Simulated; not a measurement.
## ErAlNi4, space group P-6m2: a conversion between chain and input file, step by step

Program: an electronic-structure code, Python API.

Contents of `eralni4.yaml`:
```yaml
crystal:
  lattice:
    - [5.020639, 0.0, 0.0]
    - [-2.510319, 4.348001, 0.0]
    - [0.0, 0.0, 3.846888]
  atoms:
    - { symbol: Er, position: [0.666667, 0.333333, 0.0], spin: 3.0 }
    - { symbol: Al, position: [0.0, 0.0, 0.0] }
    - { symbol: Ni, position: [0.333333, 0.666667, 0.0], spin: 1.5 }
    - { symbol: Ni, position: [0.663007, 0.831503, 0.5], spin: 1.5 }
    - { symbol: Ni, position: [0.168497, 0.831503, 0.5], spin: 1.5 }
    - { symbol: Ni, position: [0.168497, 0.336993, 0.5], spin: 1.5 }
magnetization:
  spin_polarized: true
kpoints:
  mp_grid: { grid: [5, 5, 6] }
hamiltonian:
  xc: pbesol
scf:
  occupations: { method: gaussian, width: 0.05 }
output:
  stress: true
  eigenvalues: true
elastic:
  mode: relaxed_ion
```

The cells in order, each with its output:

**Cell 1**
```python
import dft as az
```

**Cell 2**
```python
job = az.Calculation.from_yaml("eralni4.yaml")
print(job.to_python())
```
Output:
```text
(
    az.Lattice.of(((5.020639, 0.0, 0.0), (-2.510319, 4.348001, 0.0), (0.0, 0.0, 3.846888)))
    .atom("Er", (0.666667, 0.333333, 0.0), moment=3.0)
    .atom("Al", (0.0, 0.0, 0.0))
    .atom("Ni", (0.333333, 0.666667, 0.0), moment=1.5)
    .atom("Ni", (0.663007, 0.831503, 0.5), moment=1.5)
    .atom("Ni", (0.168497, 0.831503, 0.5), moment=1.5)
    .atom("Ni", (0.168497, 0.336993, 0.5), moment=1.5)
    .calculation()
    .kpoints(5, 5, 6)
    .functional("pbesol")
    .spin("collinear")
    .occupations(method="gaussian", width=0.05)
    .elastic(mode="relaxed_ion")
    .stress()
    .band_table(publish=True)
)
```

The input is only written out: it wasn't run, and its settings aren't tested. The structure comes from a database and needn't be a stable phase.

Cost: the run behind this (6 atoms in its input) needed 0.4 s (wall time) on one thread of Arm Neoverse V2. The host was shared, and the program was a development build.
